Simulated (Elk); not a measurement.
TiAl: equation of state with LDA

Crystal: TiAl.

```xyz
2
Lattice="3.1791 0.0000 0.0000 0.0000 3.1791 0.0000 0.0000 0.0000 3.1791" Properties=species:S:1:pos:R:3 pbc="T T T"
Ti    0.0000    0.0000    0.0000
Al    1.5895    1.5895    1.5895
```

The cell comes from a database or a generator and needn't be the stable form of this composition.

```yaml
Program: Elk 11.2.3 (patched build)
Task: equation of state
Functional: LDA
Potentials_or_basis: APW+lo converged
rgkmax: 10
k_mesh: 8 × 8 × 8
Occupations: fermi-dirac, width 0.05 eV
Spin: no spin polarisation
```

```
Equilibrium volume                      : 15.26 Å³/atom
Bulk modulus                            : 125 GPa
Pressure derivative of the bulk modulus : 4.0
```

Energy against volume, from the lowest point:
```csv
volume (Å³/atom),energy (meV/atom)
15.101,0.00
15.422,0.07
15.743,5.15
16.065,14.75
16.386,28.40
16.707,45.71
17.028,66.31
```

All runs of the series together: 3.7 min on 2 threads of AMD EPYC 7R43 64-Core Processor (Zen 3) (shared host).
